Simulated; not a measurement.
# IrO2: response to strain, part 2 of 2

IrO2 is deformed so: equal xx and yy strain of -1 %. What stress and forces result, by LAPW, PAW and all-electron datasets made for the crystal?

DFT PBE; a database cell (COD). «Crystal datasets» are all-electron PAW datasets made for this crystal. The steps go on from the part before.

## 5. Datasets made for this crystal

Contents of input.yaml:

```yaml
crystal:
  lattice:
    - [4.45401, 0.0, 0.0]
    - [0.0, 4.45401, 0.0]
    - [0.0, 0.0, 3.146]
  atoms:
    - { symbol: Ir, position: [0.0, 0.0, 0.0] }
    - { symbol: Ir, position: [0.5, 0.5, 0.5] }
    - { symbol: O, position: [0.311, 0.311, 0.0] }
    - { symbol: O, position: [0.189, 0.811, 0.5] }
    - { symbol: O, position: [0.689, 0.689, 0.0] }
    - { symbol: O, position: [0.811, 0.189, 0.5] }
kpoints:
  mp_grid: { grid: [8, 8, 11] }
scf:
  occupations: { method: fermi_dirac, width: 0.05 }
hamiltonian:
  xc: pbe
  pseudopotentials: { kind: all_electron, datasets: crystal }
output:
  forces: true
  stress: true
  eigenvalues: true
  efg: { contact_densities: true }
```

The run is started by

```sh
dft run input.yaml --threads 2 --pin off --max-ram 6144MiB --backend cpu --events-out ev --progress --plain --runs-dir out
```

Standard output:

```text
hamiltonian.pseudopotentials.datasets: crystal makes datasets for this crystal and solves the spheres of its atoms anew in each pass: cutoff 500.0 eV, the density's 2000.0 eV; for an error of 0.50 meV an atom under PBE, 3.0 meV for the cell; an energy difference from a run of another recipe may be off by several times the error for the cell, under r2SCAN by more, where some 0.1 meV an atom stays at smaller errors; O in spheres of 0.884 Å, 6 of its electrons in bands; Ir in spheres of 1.074 Å, 17 of its electrons in bands, 14 on its site; only band paths and densities of states list, in semicore columns, the levels of the semicore shells that are solved separately: 4f of Ir
band count auto-derived: 37 (N_el = 58.0; filled up to band 29; 35 by the electrons, moments and atoms)
Ir: output.efg is read without spin–orbit coupling, which moves field gradients at and beside such atoms by some per cent and up to a factor of two; PAW files take it under magnetization.noncollinear and magnetization.spin_orbit
Engine: dft
Pseudopotentials: kind: all_electron
Pseudopotential: Ir, paw, valence charge 31, recommended cutoff 500 eV (normal), Koelling and Harmon's equation, gaussian nucleus
Pseudopotential: O, paw, valence charge 6, recommended cutoff 500 eV (normal), Koelling and Harmon's equation, gaussian nucleus
Functional definition: PBE
  parameter kappa = 0.804
  parameter beta = 0.06672455060314922
  exchange = pbe_x(kappa = kappa, mu = beta*pi^2/3)
  correlation = pbe_c(beta = beta)
Crystal: 6 atoms, lattice volume = 62.411 Å³
Basis set: ecut = 500 eV, 1535 PW (Γ), exchange–correlation on 72×72×48 points (8 copies of the dense FFT grid, shifted against one another)
Bands: 37, of which v1, the nominal top of the filled ones, is band 29 counted from 1 (28 counted from 0)
Symmetry: 16 space group operations
Space group: P42/mnm (ITA 136), of the structure as read, at distance tolerance 4.0e-5 Å
k-points: 90 of 704
Non-local potential: Ir, projectors of the file, l = 0: 2, l = 1: 2, l = 2: 1
Non-local potential: O, projectors of the file, l = 0: 1, l = 1: 2
PAW form: soft (Blöchl's): semilocal exchange-correlation on the pseudo side does not see the compensation charge
PAW one-centre angular grid: Ir, 590 points (default); XC on its mesh's 1735 points in the sphere
PAW one-centre angular grid: O, 110 points (default); XC on its mesh's 1903 points in the sphere
Initial density: superposition of atomic densities (neutral atoms: chi_scale 0, normalization atom)
Initial wavefunctions: pseudopotential atomic-orbital guess
Functional: x = pbe(κ = 0.804, μ = 0.2195149727645171), c = pbe(β = 0.06672455060314922)
iter 1 solved again at ethr=5.57e-2 eV; its pass at ethr=1.00e-1 eV (dr2=3.23e1 eV) is discarded
SCF iter   1: F=—  HF=-978247.694956 eV  |F-HF|=—  |Δ(HF+E_count)|=         —  Δρ=2.35e-1  dr2=3.17e1  ethr=5.57e-2  ⟨swp⟩=2.1  Hψ=16702  notcnv=0
preconditioner: auto → Kerker (q_TF=auto, 2.695 Å⁻¹)  [metal: Δε(μ)=0.022 eV  Ē_g=13.895 eV  σ=0.050 eV  W_gap=0.11  n_scr=18 (ndim 8)  ℏωp=30.5 eV  f_vac=0.000  D(μ)=3.30/eV (n_scr^D=30)]
iter 2 solved again at ethr=2.33e-3 eV; its pass at ethr=5.47e-2 eV (dr2=1.35e0 eV) is discarded
SCF iter   2: F=—  HF=-978240.463949 eV  |F-HF|=—  |Δ(HF+E_count)|=    7.23e0  Δρ=6.57e-2  dr2=1.30e0  ethr=2.33e-3  ⟨swp⟩=3.4  Hψ=13909  notcnv=0  defer=9
SCF iter   3: F=—  HF=-978240.219526 eV  |F-HF|=—  |Δ(HF+E_count)|=   2.44e-1  Δρ=3.52e-2  dr2=2.22e-1  ethr=2.23e-3  ⟨swp⟩=3.1  Hψ=6919  notcnv=0  defer=2
SCF iter   4: F=—  HF=-978240.256412 eV  |F-HF|=—  |Δ(HF+E_count)|=   3.69e-2  Δρ=1.02e-2  dr2=2.14e-2  ethr=3.83e-4  ⟨swp⟩=3.9  Hψ=7113  notcnv=0  defer=34
SCF iter   5: F=—  HF=-978240.257332 eV  |F-HF|=—  |Δ(HF+E_count)|=   9.20e-4  Δρ=1.92e-3  dr2=2.60e-3  ethr=3.70e-5  ⟨swp⟩=3.5  Hψ=8078  notcnv=0  defer=14
SCF iter   6: F=—  HF=-978240.259662 eV  |F-HF|=—  |Δ(HF+E_count)|=   2.33e-3  Δρ=7.09e-4  dr2=1.80e-4  ethr=4.48e-6  ⟨swp⟩=2.4  Hψ=7266  notcnv=0  defer=2
SCF iter   7: F=—  HF=-978240.259735 eV  |F-HF|=—  |Δ(HF+E_count)|=   7.23e-5  Δρ=2.56e-4  dr2=3.80e-5  ethr=3.11e-7  ⟨swp⟩=3.0  Hψ=7715  notcnv=0  defer=1
SCF iter   8: F=—  HF=-978240.259762 eV  |F-HF|=—  |Δ(HF+E_count)|=   2.77e-5  Δρ=6.29e-5  dr2=2.90e-6  ethr=6.55e-8  ⟨swp⟩=3.0  Hψ=6515  notcnv=0  defer=1
SCF iter   9: F=—  HF=-978240.259765 eV  |F-HF|=—  |Δ(HF+E_count)|=   2.35e-6  Δρ=1.88e-5  dr2=2.63e-7  ethr=4.99e-9  ⟨swp⟩=3.0  Hψ=7047  notcnv=0
SCF iter  10: F=-978240.259765 eV  HF=-978240.259765 eV  |F-HF|=1.57e-8  |Δ(HF+E_count)|=   3.27e-7  Δρ=5.38e-6  dr2=1.90e-8  ethr=4.53e-10  ⟨swp⟩=3.0  Hψ=7260  notcnv=0
SCF 1 converged in 10 iterations: F = -978240.259769 eV  dr2 = 1.90e-8
  Residual-converged pass: ⟨swp⟩=3.3  Hψ=6889  notcnv=0  max |occ|·‖R‖ = 6.6e-6 eV (tolerance 6.7e-6 eV)  dr2=1.90e-8  dr2_onsite=2.73e-9  max |Δocc| = 7.1e-10
SCF converged after 10 iterations
Free energy (F): -978240.259769 eV
Harris-Foulkes:  -978240.259769 eV  (|F-HF|=1.57e-8)
Internal energy: -978240.237184 eV  (E = F + TS)
E sigma→0 (E₀):  -978240.248476 eV
Entropy (-TS):   -0.022585 eV (-3.764 meV/atom)
Past the cutoff: the bands carry plane waves up to 1.75 times it, of which those up to 1.5 times it add -0.000288 eV an atom, each by itself; the spheres take 0.000090 eV an atom off the energy for waves past 1.75 times it
By the cutoff:   a pressure is off by up to 0.006 GPa (1.2 times the spheres' own share and the shells' term, over an atom's volume, and 0.004 GPa: a bound that held against runs at twice the plane waves)
Past the cutoffs: a stress includes 0.0029 GPa for waves and charges beyond them, in addition to the slope of what the spheres take
In the spheres:  the bands' charges fall short by 4.4e-7 e at most (sound up to 1e-3), those of shells solved beside the bands by 1.7e-8 e (sound up to 5e-4)
Fermi energy:    17.920438 eV
--- Per-component energies (eV) ---
  The terms above E_closure are by the made datasets' own strengths, without shells solved beside the bands.
--- Forces (eV/Å), atoms counted from 1 ---
  atom   1  Ir    -0.00000000    -0.00000000     0.00000000
  atom   2  Ir    -0.00000000     0.00000000     0.00000000
  atom   3  O     -0.38430822    -0.38430822     0.00000000
  atom   4  O      0.38430822    -0.38430822     0.00000000
  atom   5  O      0.38430822     0.38430822     0.00000000
  atom   6  O     -0.38430822     0.38430822     0.00000000
  max |Σ_I F_I| component: 5.55e-17 eV/Å
--- Stress (GPa, compression-positive) ---
       11.658232       0.000000       0.000000
        0.000000      11.658232       0.000000
        0.000000       0.000000      17.531389
  P = ⅓ Tr σ = 13.6160 GPa (136.160 kbar)
  It holds what live shells' own plane waves past their cutoff add
--- PAW observables at the nuclei: V_zz in 10²¹ V/m², potentials from the cell's mean, atoms counted from 1 ---
  atom   1  Ir V_zz =   -14.316152   η = 0.2130   by run symmetry: allowed
            electrostatic potential = -15783.582016 V   contact ρ = 11159864.242984 e/Å³
  atom   2  Ir V_zz =   -14.316152   η = 0.2130   by run symmetry: allowed
            electrostatic potential = -15783.582016 V   contact ρ = 11159864.242984 e/Å³
  atom   3  O  V_zz =    -9.287805   η = 0.1544   by run symmetry: allowed
            electrostatic potential = -630.291513 V   contact ρ = 2157.105571 e/Å³
  atom   4  O  V_zz =    -9.287805   η = 0.1544   by run symmetry: allowed
            electrostatic potential = -630.291513 V   contact ρ = 2157.105571 e/Å³
  atom   5  O  V_zz =    -9.287805   η = 0.1544   by run symmetry: allowed
            electrostatic potential = -630.291513 V   contact ρ = 2157.105571 e/Å³
  atom   6  O  V_zz =    -9.287805   η = 0.1544   by run symmetry: allowed
            electrostatic potential = -630.291513 V   contact ρ = 2157.105571 e/Å³
--- Band table (eV; the first three rows and the last of 90) ---
  k-point 0: bands = ["-75.5186", "-75.5167", "-32.5043", "-32.5043", "-32.4436", "-32.4258", "-32.2459", "-32.2459", "-3.6263", "-2.4061", "-1.1557", "-1.1557", "7.7979", "8.0153", "9.5908", "9.5908", "9.7706", "12.5439", "12.8602", "12.8602", "14.1242", "14.8477", "14.8477", "15.2745", "15.4149", "15.4149", "15.4151", "15.5807", "15.7553", "18.8165", "19.2082", "22.2630", "22.4004"]
  k-point 1: bands = ["-75.5183", "-75.5165", "-32.5035", "-32.5035", "-32.4529", "-32.4359", "-32.2447", "-32.2447", "-3.5402", "-2.3542", "-1.2094", "-1.2094", "7.9142", "8.1029", "9.6653", "9.6653", "9.8582", "12.2084", "12.9225", "12.9225", "13.5945", "14.3100", "14.3100", "15.3785", "15.5152", "15.6279", "15.8449", "15.9745", "15.9745", "19.0162", "19.1170", "22.1449", "22.1449"]
  k-point 2: bands = ["-75.5175", "-75.5160", "-32.5013", "-32.5013", "-32.4778", "-32.4630", "-32.2414", "-32.2414", "-3.2981", "-2.2204", "-1.3498", "-1.3498", "8.2502", "8.3470", "9.8680", "9.8680", "10.1184", "11.4646", "12.6904", "13.0429", "13.0429", "13.6807", "13.6807", "14.9277", "15.6899", "15.9410", "16.0526", "16.7065", "16.7065", "18.8553", "19.5139", "21.5949", "21.5949"]
  k-point 89: bands = ["-75.5147", "-75.5147", "-32.5534", "-32.5534", "-32.4951", "-32.4951", "-32.2312", "-32.2312", "-1.9766", "-1.9766", "-1.8859", "-1.8859", "9.3886", "9.3886", "9.7693", "9.7693", "10.2885", "10.2885", "12.1743", "12.1743", "13.4403", "13.4403", "14.4401", "14.4401", "15.9909", "15.9909", "16.6133", "16.6133", "17.4523", "17.4523", "20.3508", "20.3508", "21.2250"]
```

It took 41 s on 2 threads of Intel Xeon 6975P-C (Granite Rapids), shared host; peak memory 3.4 GiB.

This run gives: pressure 13.62 GPa; no gap; largest force 0.543 eV/Å; Vzz Ir1 -14.32 (η = 0.21), O3 -9.29 (η = 0.15) (10²¹ V/m²).

## 6. Side by side

Stress (GPa, compression positive):

```tsv
method	xx	yy	zz	yz	xz	xy
LAPW	11.66	11.66	17.53	0.00	0.00	0.00
PAW	11.55	11.55	17.35	0.00	0.00	0.00
crystal datasets	11.66	11.66	17.53	0.00	0.00	0.00
```

Forces (eV/Å):

```tsv
atom	LAPW x	LAPW y	LAPW z	PAW x	PAW y	PAW z	crystal datasets x	crystal datasets y	crystal datasets z
Ir1	0.000	0.000	0.000	0.000	0.000	0.000	0.000	0.000	0.000
Ir2	0.000	0.000	0.000	0.000	0.000	0.000	0.000	0.000	0.000
O3	-0.384	-0.384	0.000	-0.381	-0.381	0.000	-0.384	-0.384	0.000
O4	0.384	-0.384	0.000	0.381	-0.381	0.000	0.384	-0.384	0.000
O5	0.384	0.384	0.000	0.381	0.381	0.000	0.384	0.384	0.000
O6	-0.384	0.384	0.000	-0.381	0.381	0.000	-0.384	0.384	0.000
```

| method | pressure (GPa) | largest force (eV/Å) | Vzz Ir1 (10²¹ V/m²) | Vzz O3 (10²¹ V/m²) | SCF cycles, all passes |
| --- | --- | --- | --- | --- | --- |
| LAPW | 13.62 | 0.543 | – | – | 9 |
| PAW | 13.49 | 0.538 | -14.52 | -9.46 | 6 |
| crystal datasets | 13.62 | 0.543 | -14.32 | -9.29 | 10 |

## 7. What came out

The summary covers parts 1 to 2.

| quantity | value |
| --- | --- |
| pressure | LAPW 13.62, PAW 13.49, crystal datasets 13.62 GPa |
| largest shear or deviatoric stress (LAPW) | 3.92 GPa |

In words: The largest part of the stress beyond the pressure is 3.92 GPa in size, in the zz component; the atoms are carried along and not relaxed. No run of the undeformed cell stands beside it, so the pressure holds what the given cell had before the change. Crystal datasets: stress within 0.01 GPa of LAPW, forces within 1 meV/Å. Spin-orbit coupling is left out, though the cell holds Ir; in elements this heavy it can shift bands and gaps by tenths of an eV.
